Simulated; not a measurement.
**Na₄GeO₄, one structure, two calculations**

Cell: a Materials Project structure (computed, not necessarily an observed phase), atoms as given.

Space group P-1 (No. 2); a = 5.6576, b = 5.6637, c = 8.5459 Å, α = 81.35°, β = 71.36°, γ = 68.11°.

```csv
site,Wyckoff,site symmetry,x,y,z
Na1,2i,1,0.9816,0.2345,0.0638
Na2,2i,1,0.4474,0.7400,0.1037
Na3,2i,1,0.8923,0.7729,0.3198
Na4,2i,1,0.2589,0.7429,0.5129
Ge,2i,1,0.3429,0.2209,0.2552
O11,2i,1,0.3366,0.9706,0.8623
O12,2i,1,0.7965,0.5249,0.8760
O14,2i,1,0.8608,0.9700,0.6954
O16,2i,1,0.6480,0.6547,0.5714
```

One atom of each set is listed.

First run. Computed with an electronic-structure code: DFT, PBE, plane waves and PAW, scalar-relativistic, 420 eV cutoff, Γ-centred 5×4×3 k-points, Fermi–Dirac smearing 0.02 eV.

```tsv
site	V_zz (10²¹ V/m²)	η
Na1	1.34	0.33
Na2	1.75	0.46
Na3	-1.09	0.67
Na4	-1.28	0.74
Ge	-2.85	0.28
O11	8.51	0.10
O12	8.27	0.07
O14	8.42	0.07
O16	8.68	0.10
```

Second run. The same atoms and settings, except that the gradients are read without the response of the frozen cores to their surroundings (frozen_core: stored), which the first run includes.

Question: Given the first result, estimate the second.

Answer: 

```json
{"site": "Na1", "V_zz": "1.32", "η": "0.34", "change of V_zz": "-0.02"}
{"site": "Na2", "V_zz": "1.73", "η": "0.46", "change of V_zz": "-0.02"}
{"site": "Na3", "V_zz": "-1.08", "η": "0.67", "change of V_zz": "+0.01"}
{"site": "Na4", "V_zz": "-1.26", "η": "0.74", "change of V_zz": "+0.02"}
{"site": "Ge", "V_zz": "-2.70", "η": "0.25", "change of V_zz": "+0.15"}
{"site": "O11", "V_zz": "8.74", "η": "0.10", "change of V_zz": "+0.23"}
{"site": "O12", "V_zz": "8.49", "η": "0.06", "change of V_zz": "+0.22"}
{"site": "O14", "V_zz": "8.65", "η": "0.07", "change of V_zz": "+0.23"}
{"site": "O16", "V_zz": "8.92", "η": "0.10", "change of V_zz": "+0.24"}
```

The largest change of V_zz is on O16, from 8.68 to 8.92. In per cent, |V_zz| changes by -2 to -1 on Na, -5 on Ge, +3 on O (all sites that start above 0.5).

The largest force is 0.3 eV/Å, so the atoms aren't at the calculated equilibrium and relaxing them would move these values.

Cost: of two timed runs behind this (inputs of 18 atoms), the shorter took 26 s of wall time and the longer 29 s, on one thread of Intel Xeon 6975P-C (Granite Rapids). Launch command: `dft run input.yaml --threads 1 --pin off --max-ram 2560MiB --backend cpu --events-out ev --progress --plain --runs-dir out`. The hosts were shared with other jobs. The program was a development build.
